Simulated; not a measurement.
Gradients around a point defect in BiF3 with Al replacing Bi

Defect: Al replacing Bi, neutral cell, 32 atoms; a supercell of BiF3 (space group Pnma) built from a structure deposited in the COD, with all atoms left at the host's positions.

```cif
data_structure
_symmetry_space_group_name_H-M 'P 1'
_symmetry_Int_Tables_number 1
_cell_length_a 8.5237
_cell_length_b 8.1542
_cell_length_c 9.6055
_cell_angle_alpha 56.657
_cell_angle_beta 53.052
_cell_angle_gamma 70.292
_cell_volume 445.70
loop_
_atom_site_label
_atom_site_type_symbol
_atom_site_fract_x
_atom_site_fract_y
_atom_site_fract_z
_atom_site_occupancy
Al1 Al 0.96510 0.06980 0.28490 1
Bi2 Bi 0.46510 0.56980 0.78490 1
Bi3 Bi 0.56980 0.96510 0.18020 1
Bi4 Bi 0.06980 0.46510 0.68020 1
Bi5 Bi 0.93020 0.53490 0.31980 1
Bi6 Bi 0.43020 0.03490 0.81980 1
Bi7 Bi 0.53490 0.43020 0.21510 1
Bi8 Bi 0.03490 0.93020 0.71510 1
F9 F 0.12265 0.23015 0.93505 1
F10 F 0.62265 0.73015 0.43505 1
F11 F 0.73015 0.12265 0.21215 1
F12 F 0.23015 0.62265 0.71215 1
F13 F 0.96215 0.18505 0.48015 1
F14 F 0.46215 0.68505 0.98015 1
F15 F 0.18505 0.46215 0.37265 1
F16 F 0.68505 0.96215 0.87265 1
F17 F 0.37735 0.26985 0.56495 1
F18 F 0.87735 0.76985 0.06495 1
F19 F 0.76985 0.37735 0.28785 1
F20 F 0.26985 0.87735 0.78785 1
F21 F 0.53785 0.31495 0.01985 1
F22 F 0.03785 0.81495 0.51985 1
F23 F 0.31495 0.03785 0.12735 1
F24 F 0.81495 0.53785 0.62735 1
F25 F 0.17050 0.45660 0.07950 1
F26 F 0.67050 0.95660 0.57950 1
F27 F 0.95660 0.17050 0.79340 1
F28 F 0.45660 0.67050 0.29340 1
F29 F 0.54340 0.32950 0.70660 1
F30 F 0.04340 0.82950 0.20660 1
F31 F 0.32950 0.04340 0.42050 1
F32 F 0.82950 0.54340 0.92050 1
```

Atoms are numbered from 1 in the order listed; like atoms form one site, named after its first atom.

The defect sits at fractional position (0.9651, 0.0698, 0.2849).

All values are calculated (DFT, PBE, plane waves and PAW, scalar-relativistic, 420 eV cutoff, Γ-centred 3×3×3 k-points, Fermi–Dirac smearing 0.01 eV), not measured.

C_Q = eQV_zz/h, which is 24.18 MHz for Q = 1 b and V_zz = 10²¹ V/m²; η = (V_xx − V_yy)/V_zz.

Moments used: Q(27Al) = 146.6 mb; Q(209Bi) = -516.0 mb. A dash for C_Q marks nuclei without such a moment.

The last gradient column comes from a run on the pure host: its own cell of 16 atoms at the same lattice, PBE, 4×4×6 k-points, atoms as given. Small differences can come from the two k-meshes. The host run has forces up to 0.2 eV/Å, so its positions are off equilibrium and its gradients hang on them. Its pressure is 5 GPa.

Problem. What gradients do the nuclei at and around the defect feel?

Solution. The run is not spin-polarised.

| site | atoms alike | distance (Å) | to the next image (Å) | V_zz (10²¹ V/m²) | η | C_Q (MHz) | V_zz (η) in the pure host |
| --- | --- | --- | --- | --- | --- | --- | --- |
| Al | 1 | 0.00 | 8.15 | 0.87 | 0.36 | 3.08 | Bi 9.43 (0.63) |
| F30 | 1 | 2.23 | 6.04 | 13.53 | 0.47 | – | 9.94 (0.60) |
| F26 | 1 | 2.31 | 6.09 | 12.43 | 0.58 | – | 9.94 (0.60) |
| F11 | 2 | 2.34 | 6.27 | 9.63 | 0.86 | – | -7.07 (0.78) |
| F9 | 2 | 2.39 | 6.40 | 9.39 | 0.96 | – | -7.07 (0.78) |
| F13 | 2 | 2.50 | 6.38 | -9.12 | 0.29 | – | -7.07 (0.78) |
| Bi5 | 1 | 3.89 | 4.29 | 9.75 | 0.66 | -122 | 9.43 (0.63) |
| F14 | 2 | 4.75 | 4.94 | -7.10 | 0.79 | – | -7.07 (0.78) |
| Bi2 | 1 | 4.84 | 4.84 | 9.51 | 0.62 | -119 | 9.43 (0.63) |

The nearest sites are listed, then the nearest (where missing) and the farthest of each element: 9 of 20 sites, with |V_zz| up to 10.01 on the others.

Against the pure host, among the host's own atoms, the gradient tensor moves most on F13 at 2.50 Å, by 4.06 along its most changed direction (V_zz from -7.07 to -9.12); on Bi2, the farthest listed (4.84 Å), it moves by 0.16. On F11 and F9 the largest value lies along another axis than in the host, so the two V_zz can't be compared directly.

The impurity has 8 F at 2.23–2.50 Å.

The defect repeats with the cell of 32 atoms, so it feels its images. Bi5, F14 and Bi2 lie about as near to a second image as to the first, so V_zz and η there (zeros too) aren't those beside a lone defect. Spin–orbit coupling is left out, which by the program's warning shifts gradients at and beside Bi by some per cent, and by up to a factor of two. The neighbours have not yet relaxed around the defect (largest force 2.2 eV/Å), and relaxing can change the values around it severalfold. Where η is near 1 the sign of V_zz means little.

Run times: of two timed runs behind this (inputs of 16 to 32 atoms), the shorter took 31 s of wall time and the longer 2.5 min, on 1 to 4 threads of Arm Neoverse N1 or Arm Neoverse V1. Launch command of the longer: `dft run input.yaml --threads 1 --pin off --max-ram 3072MiB --backend cpu --events-out ev --progress --plain --runs-dir out`. The machines were shared with other jobs. The program was a development build.
